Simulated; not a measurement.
## Notes on a calculation: K2Te (antifluorite structure)

**What was measured.** A cell as deposited of cubic K2Te (space group Fm-3m), temperature not stated, from the Crystallography Open Database (1963), has a = 8.152 Å and 45.15 Å³/atom.

Method: PBEsol, scalar-relativistic; no spin polarisation; PAW, 420 eV, Γ-centred 8×8×8 mesh, 0.05 eV Gaussian smearing. The datasets are the program's generated set soft_2.

The start was a prototype's sites filled with these elements; the Crystallography Open Database holds the compound in this structure.

The start, 16 % under the database's volume:

```xyz
3
Lattice="0.0000 3.8532 3.8532 3.8532 0.0000 3.8532 3.8532 3.8532 0.0000" Properties=species:S:1:pos:R:3 pbc="T T T"
K     1.9266    1.9266    1.9266
K     5.7799    5.7799    5.7799
Te    0.0000    0.0000    0.0000
```

The first steps of the search for zero pressure:

```tsv
run	level	k-mesh	kind	V (Å³/atom)	P (GPa)	gap on the mesh (eV)
1	PBEsol	8×8×8	fixed cell	38.14	2.9	2.48
```

Problem. At which volume does PBEsol reach zero pressure?

Solution. 44.17 Å³/atom, about 15.8 % over the start.

The steps that followed:

```tsv
run	level	k-mesh	kind	V (Å³/atom)	P (GPa)	E − E(final) (meV/atom)	gap on the mesh (eV)
2	PBEsol	8×8×8	fixed cell	38.88	2.4	35.4	2.44
3	PBEsol	8×8×8	fixed cell	43.54	0.2	0.4	2.19
4	PBEsol	8×8×8	fixed cell	44.17	0.0	0.0	2.16
```

Cell and atoms are those of this level's equilibrium.

The final structure (symmetry read at 0.01 Å). Symmetry: Fm-3m, No. 225, cubic system. The conventional cell has a = 8.093 Å, b = 8.093 Å, c = 8.093 Å, α = 90.00°, β = 90.00°, γ = 90.00°. K (site symmetry -43m) has 4 Te at 3.50 Å as nearest neighbours. Te (site symmetry m-3m) is surrounded by 8 K at 3.50 Å. (Neighbours are counted to 15 % beyond the shortest distance.)

```csv
atom,site,symmetry,x,y,z
K,8c,-43m,0.2500,0.7500,0.7500
Te,4a,m-3m,0.0000,0.0000,0.0000
```

At the final geometry the gap, band path included, is 2.16 eV. The equation of state gives B0 = 14.3 GPa and B0′ = 4.5. The elastic tensor is positive definite (smallest eigenvalue 6.7 GPa). Against the elements' standard states, run alike and uncorrected, the formation energy is -1.00 eV/atom. 

**Reading the result.**

Formal charges K⁺, Te²⁻ balance and leave closed shells on every ion, so a band insulator is expected, and the gap is 2.16 eV.

Within 0.6 eV of the edges the projected states are 94 % Te 5p at the top of the valence band and 73 % K 4s at the bottom of the conduction band. The lowest excitation takes an electron from Te back to K, as in polar semiconductors.

**Against experiment.** PBEsol gives 8.093 Å and 44.17 Å³/atom, −2.2 % in volume (−0.7 % in length) from the database's cell. PBEsol was built to cure PBE's overestimate of volumes, and the static lattice lacks thermal expansion. The database's entry may also be off.

Kohn–Sham gaps of semilocal functionals lie under measured ones, often by a third or more. Spin–orbit coupling, which matters for such heavy elements, is left out.

Wall times with 3 atoms in the input, where recorded: PBEsol single point (9 runs), 2.1 to 11 s each; PBEsol elastic-constant run, 51 s. They ran on 4 threads (processor not recorded). The times give a sense of scale, and aren't a controlled comparison. The program was a development build.
